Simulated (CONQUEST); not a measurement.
# Ge (Fd-3m) in CONQUEST: further runs

One crystal, Ge, is run at these levels: PBE; tasks: equation of state.

Program: CONQUEST 1.3. These are calculated values, not measurements. Logs are shortened: lines on timing, memory, paths and dates and some standing lists are left out, and cuts for length are marked.

## 1. The crystal as given

Symmetry: Fd-3m, No. 227, cubic system. The conventional cell has a = 5.658 Å, b = 5.658 Å, c = 5.658 Å, α = 90.00°, β = 90.00°, γ = 90.00°. Ge (site symmetry -43m) is surrounded by 4 Ge at 2.45 Å.

## 2. Equation of state, PBE, 21.28 Å³/atom (volume scaled by 0.94)

Contents of Conquest_input:

```
IO.Title Ge
IO.Coordinates coords.dat
IO.FractionalAtomicCoords T
IO.Iprint 2
IO.Iprint_init 1
General.NumberOfSpecies 1
General.PseudopotentialType hamann
AtomMove.TypeOfRun static
AtomMove.FullStress T
Grid.PointsAlongX 40
Grid.PointsAlongY 40
Grid.PointsAlongZ 60
DM.SolutionMethod diagon
Diag.MPMesh T
Diag.GammaCentred T
Diag.MPMeshX 7
Diag.MPMeshY 7
Diag.MPMeshZ 5
Diag.kT 0.00183747
minE.SCTolerance 1e-6
SC.MaxIters 100
IO.AtomChargeOutput T
%block ChemicalSpeciesLabel
1 72.610 Ge
%endblock
```

Contents of coords.dat:

```
    7.4058619734     0.0000000000     0.0000000000
    0.0000000000     7.4058619734     0.0000000000
    0.0000000000     0.0000000000    10.4734704432
4
  0.0000000000   0.5000000000   0.2500000000 1 T T T
  0.5000000000   0.0000000000   0.7500000000 1 T T T
  0.0000000000   0.0000000000   0.5000000000 1 T T T
  0.5000000000   0.5000000000   0.0000000000 1 T T T
```

Potentials or basis: PseudoDojo NC PBE, SZ, grid of 40 × 40 × 60 points.

Launch:

```sh
$ Conquest
```

Log:

```text
Simulation cell dimensions:     7.4059 a0 x     7.4059 a0 x    10.4735 a0

      Atomic coordinates (a0)
         Atom         X         Y         Z  Species
            1    0.0000    3.7029    2.6184        1
            2    3.7029    0.0000    7.8551        1
            3    0.0000    0.0000    5.2367        1
            4    3.7029    3.7029    0.0000        1

         Monkhorst-Pack mesh:   7 x   7 x   5 gamma-centred
        This calculation includes non-local pseudopotentials,
         with a maximum core radius of      7.09479220

    Job title: Ge
    Job to be run: static calculation

    Ground state search:
      Support functions represented with PAO basis
      1:1 PAO to SF mapping
      Non-spin-polarised electrons
      Solving for the K matrix using diagonalisation
      Using Fermi-Dirac smearing

    Integration grid size:     40 x   40 x   60

    Integration grid spacing:  0.185 a0 x 0.185 a0 x 0.175 a0

    Number of species:  1
    --------------------------------------------------------
    |   #  mass (au)  Charge (e)  SF Rad (a0)  NSF  Label  |
    --------------------------------------------------------
    |   1     72.610      14.000        7.406    9  Ge     |
    --------------------------------------------------------
          SCF tolerance:                 0.00000100
          SCF iterations:               100

    The functional used will be GGA PBE96

           radial cut-off to be used is taken to be max PAO cut-off radius for this species:    7.094792

           greatest ang. mom. for making density from PAOs:  2
    Minimum blocs/proc is     1500. Maximum blocs/proc is     1500
    set_atom_dens: In set_atomic_density, electrons :      56.000000000000
 matrix_size & matrix_size_padH =           36          36

    Screened ion int: energy:    -280.086388593498 Ha

    new_SC_potl: Starting.  Tolerance:  0.10000E-05

    PulayMixSC: Starting Pulay mixing, A_up =  0.500 A_dn =  0.500
    PulayMixSC: Spin non-polarised calculation.
          Harris-Foulkes Energy            :      -357.119481310842048 Ha
          (TS=0 as O(N) or entropic contribution is negligible)
          DFT Total Energy                 :      -357.117427295208245 Ha
          Total number of electrons        :        56.000000000000476
    PulayMixSC: Pulay iteration     1 residual:              0.82765E-03
          Harris-Foulkes Energy            :      -357.118011549203288 Ha
          GroundState Energy (E-(1/2)TS)   :      -357.118011555373641 Ha
          Free Energy (E-TS)               :      -357.118011561543938 Ha
          DFT Total Energy                 :      -357.117537718599237 Ha
          Total number of electrons        :        56.000011107111895
    PulayMixSC: Pulay iteration     2 residual:              0.40503E-03
          Harris-Foulkes Energy            :      -357.117570270011186 Ha
          GroundState Energy (E-(1/2)TS)   :      -357.117570280254029 Ha
          Free Energy (E-TS)               :      -357.117570290496872 Ha
          DFT Total Energy                 :      -357.117569531811000 Ha
          Total number of electrons        :        56.000022114678416
    PulayMixSC: Pulay iteration     3 residual:              0.81897E-05
          Harris-Foulkes Energy            :      -357.117569573924584 Ha
          GroundState Energy (E-(1/2)TS)   :      -357.117569583925331 Ha
          Free Energy (E-TS)               :      -357.117569593926078 Ha
          DFT Total Energy                 :      -357.117569573615583 Ha
          Total number of electrons        :        56.000022696755600
    PulayMixSC: Pulay iteration     4 residual:              0.25583E-06
    PulayMixSC: Reached SCF tolerance of  0.25583E-06 after      4 iterations
      | Number of electrons      =        56.000023
      |* band energy as 2Tr[K.H] =       -49.217652793355796 Ha
      |  screened ion-ion energy =      -280.086388593497645 Ha
      |  Ha correction           =         1.225356268917581 Ha
      |  XC correction           =       -29.038887714182032 Ha
      | GS Energy as E-(1/2)TS   =      -357.117569583925331 Ha
      | Free Energy as E-TS      =      -357.117569593926078 Ha
      |* Harris-Foulkes energy   =      -357.117569573924584 Ha
      |* DFT total energy        =      -357.117569573615583 Ha
      |  estimated accuracy      =        -0.000000000309001 Ha

    force: Forces on atoms (Ha/a0)
    force:  Atom   X              Y              Z
    force:     1  -0.0000000000  -0.0000000000  -0.0000000000
    force:     2  -0.0000000000  -0.0000000000   0.0000000000
    force:     3  -0.0000000000  -0.0000000000   0.0000000000
    force:     4  -0.0000000000  -0.0000000000  -0.0000000000

    force: Maximum force :        0.00000000(Ha/a0) on atom         1 in z direction
    force: Force Residual:        0.00000000 Ha/a0
    force: Total stress:        -15.11898243     0.00000000    -0.00000000 GPa
                             0.00000000   -15.11898243    -0.00000000
                            -0.00000000    -0.00000000   -14.97957796
    force: Average pressure:     15.07251427 GPa

    force: Finished force
    get_E_and_F: Change in energy during last step of electronic optimisation:  0.69609E-06

    BIBLIOGRAPHY: Please consider citing the following references in the conquest.bib file

    CONQUEST:         Bowler2002pt, Miyazaki2004, Nakata2020
    Basis:            Bowler2019
    DM:               Bowler:2006xr
    Pseudopotentials: Hamann2013, Bowler2019
    XC functional:    Perdew1996
```

It took 22 s on 1 thread of Intel Xeon Platinum 8259CL at 2.50GHz (Skylake/Cascade Lake), shared host; peak memory 0.41 GiB.

Results:

```yaml
Free_energy: -9717.6641 eV
Pressure: 15.1 GPa
Band_gap_on_the_k_mesh: 0.98 eV
```

Caveat: the atomic basis is small; an odd mesh through Γ misses points on the zone boundary, where band edges often lie; the basis of atomic orbitals isn't converged, which shifts pressures, moduli and gaps; the run breaks the cell's symmetry a little.

## 3. Equation of state, PBE, 21.73 Å³/atom (volume scaled by 0.96)

Conquest_input is that of step 2.

Contents of coords.dat:

```
    7.4580176494     0.0000000000     0.0000000000
    0.0000000000     7.4580176494     0.0000000000
    0.0000000000     0.0000000000    10.5472297076
4
  0.0000000000   0.5000000000   0.2500000000 1 T T T
  0.5000000000   0.0000000000   0.7500000000 1 T T T
  0.0000000000   0.0000000000   0.5000000000 1 T T T
  0.5000000000   0.5000000000   0.0000000000 1 T T T
```

Potentials or basis: PseudoDojo NC PBE, SZ, grid of 40 × 40 × 60 points.

Launch:

```sh
$ Conquest
```

Run time: 22 s. Hardware: 1 thread of Intel Xeon Platinum 8259CL at 2.50GHz (Skylake/Cascade Lake), shared host; peak memory 0.41 GiB.

The run converged. Its results:

```yaml
Free_energy: -9717.8214 eV
Pressure: 12.4 GPa
Band_gap_on_the_k_mesh: 0.72 eV
```

Caveat: the atomic basis is small; an odd mesh through Γ misses points on the zone boundary, where band edges often lie; the basis of atomic orbitals isn't converged, which shifts pressures, moduli and gaps.

## 4. Equation of state, PBE, 22.19 Å³/atom (volume scaled by 0.98)

Conquest_input is that of step 3.

Contents of coords.dat:

```
    7.5094538792     0.0000000000     0.0000000000
    0.0000000000     7.5094538792     0.0000000000
    0.0000000000     0.0000000000    10.6199715213
4
  0.0000000000   0.5000000000   0.2500000000 1 T T T
  0.5000000000   0.0000000000   0.7500000000 1 T T T
  0.0000000000   0.0000000000   0.5000000000 1 T T T
  0.5000000000   0.5000000000   0.0000000000 1 T T T
```

Launch:

```sh
$ Conquest
```

Run time: 20 s. Hardware: 1 thread of Intel Xeon Platinum 8259CL at 2.50GHz (Skylake/Cascade Lake), shared host; peak memory 0.39 GiB.

It converged, with:

| Quantity | Value |
| --- | --- |
| Free energy | -9717.9524 eV |
| Pressure | 10.6 GPa |
| Band gap on the k mesh | 0.48 eV |

Caveat: the atomic basis is small; an odd mesh through Γ misses points on the zone boundary, where band edges often lie; the basis of atomic orbitals isn't converged, which shifts pressures, moduli and gaps; the run breaks the cell's symmetry a little.

## 5. Equation of state, PBE, 22.64 Å³/atom

Conquest_input is that of step 4.

Contents of coords.dat:

```
    7.5601949717     0.0000000000     0.0000000000
    0.0000000000     7.5601949717     0.0000000000
    0.0000000000     0.0000000000    10.6917302624
4
  0.0000000000   0.5000000000   0.2500000000 1 T T T
  0.5000000000   0.0000000000   0.7500000000 1 T T T
  0.0000000000   0.0000000000   0.5000000000 1 T T T
  0.5000000000   0.5000000000   0.0000000000 1 T T T
```

Launch:

```sh
$ Conquest
```

It took 20 s on 1 thread of Intel Xeon Platinum 8259CL at 2.50GHz (Skylake/Cascade Lake), shared host; peak memory 0.39 GiB.

The run converged. Its results:

```
Free energy            : -9718.0626 eV
Pressure               : 9.0 GPa
Band gap on the k mesh : 0.25 eV
```

Caveat: the atomic basis is small; an odd mesh through Γ misses points on the zone boundary, where band edges often lie; the basis of atomic orbitals isn't converged, which shifts pressures, moduli and gaps; the run breaks the cell's symmetry a little.

## 6. Equation of state, PBE, 23.09 Å³/atom (volume scaled by 1.02)

Conquest_input is that of step 5.

Contents of coords.dat:

```
    7.6102639472     0.0000000000     0.0000000000
    0.0000000000     7.6102639472     0.0000000000
    0.0000000000     0.0000000000    10.7625384866
4
  0.0000000000   0.5000000000   0.2500000000 1 T T T
  0.5000000000   0.0000000000   0.7500000000 1 T T T
  0.0000000000   0.0000000000   0.5000000000 1 T T T
  0.5000000000   0.5000000000   0.0000000000 1 T T T
```

Potentials or basis: PseudoDojo NC PBE, SZ, grid of 40 × 40 × 60 points.

Launch:

```sh
$ Conquest
```

Run time: 20 s. Hardware: 1 thread of Intel Xeon Platinum 8259CL at 2.50GHz (Skylake/Cascade Lake), shared host; peak memory 0.39 GiB.

It converged, with:

```
Free energy            : -9718.1535 eV
Pressure               : 7.1 GPa
Band gap on the k mesh : none (metal or under the smearing width)
```

Caveat: the atomic basis is small; the basis of atomic orbitals isn't converged, which shifts pressures, moduli and gaps; the run breaks the cell's symmetry a little.

## 7. Equation of state, PBE, 23.54 Å³/atom (volume scaled by 1.04)

Conquest_input is that of step 6.

Contents of coords.dat:

```
    7.6596826303     0.0000000000     0.0000000000
    0.0000000000     7.6596826303     0.0000000000
    0.0000000000     0.0000000000    10.8324270584
4
  0.0000000000   0.5000000000   0.2500000000 1 T T T
  0.5000000000   0.0000000000   0.7500000000 1 T T T
  0.0000000000   0.0000000000   0.5000000000 1 T T T
  0.5000000000   0.5000000000   0.0000000000 1 T T T
```

Launch:

```sh
$ Conquest
```

Run time: 20 s. Hardware: 1 thread of Intel Xeon Platinum 8259CL at 2.50GHz (Skylake/Cascade Lake), shared host; peak memory 0.39 GiB.

Results (log left out):

```
Free energy            : -9718.2263 eV
Pressure               : 5.5 GPa
Band gap on the k mesh : none (metal or under the smearing width)
```

Caveat: the atomic basis is small; the basis of atomic orbitals isn't converged, which shifts pressures, moduli and gaps; the run breaks the cell's symmetry a little.

## 8. Equation of state, PBE, 24.00 Å³/atom (volume scaled by 1.06)

Conquest_input is that of step 7.

Contents of coords.dat:

```
    7.7084717332     0.0000000000     0.0000000000
    0.0000000000     7.7084717332     0.0000000000
    0.0000000000     0.0000000000    10.9014252695
4
  0.0000000000   0.5000000000   0.2500000000 1 T T T
  0.5000000000   0.0000000000   0.7500000000 1 T T T
  0.0000000000   0.0000000000   0.5000000000 1 T T T
  0.5000000000   0.5000000000   0.0000000000 1 T T T
```

Launch:

```sh
$ Conquest
```

Run time: 20 s. Hardware: 1 thread of Intel Xeon Platinum 8259CL at 2.50GHz (Skylake/Cascade Lake), shared host; peak memory 0.36 GiB.

Results (log left out):

| Item | Value |
| --- | --- |
| Free energy | -9718.2809 eV |
| Pressure | 4.2 GPa |
| Band gap on the k mesh | none (metal or under the smearing width) |

Caveat: the atomic basis is small; the basis of atomic orbitals isn't converged, which shifts pressures, moduli and gaps.

## 9. Equation of state, PBE

Potentials or basis: PseudoDojo NC PBE, SZ, grid of 40 × 40 × 60 points.

No new run: the results of the series are fitted here.

What came out:

- Equilibrium volume: 25.67 Å³/atom (rough: see the caveat)
- Bulk modulus: 55 GPa (rough)

Energy against volume, from the lowest point:
| volume (Å³/atom) | energy (meV/atom) |
| --- | --- |
| 21.281 | 154.20 |
| 21.733 | 114.87 |
| 22.186 | 82.13 |
| 22.639 | 54.59 |
| 23.092 | 31.85 |
| 23.545 | 13.66 |
| 23.997 | 0.00 |

Caveat: the minimum lies near or beyond the end of the volumes run; the atomic basis is small; the basis of atomic orbitals isn't converged, which shifts pressures, moduli and gaps.
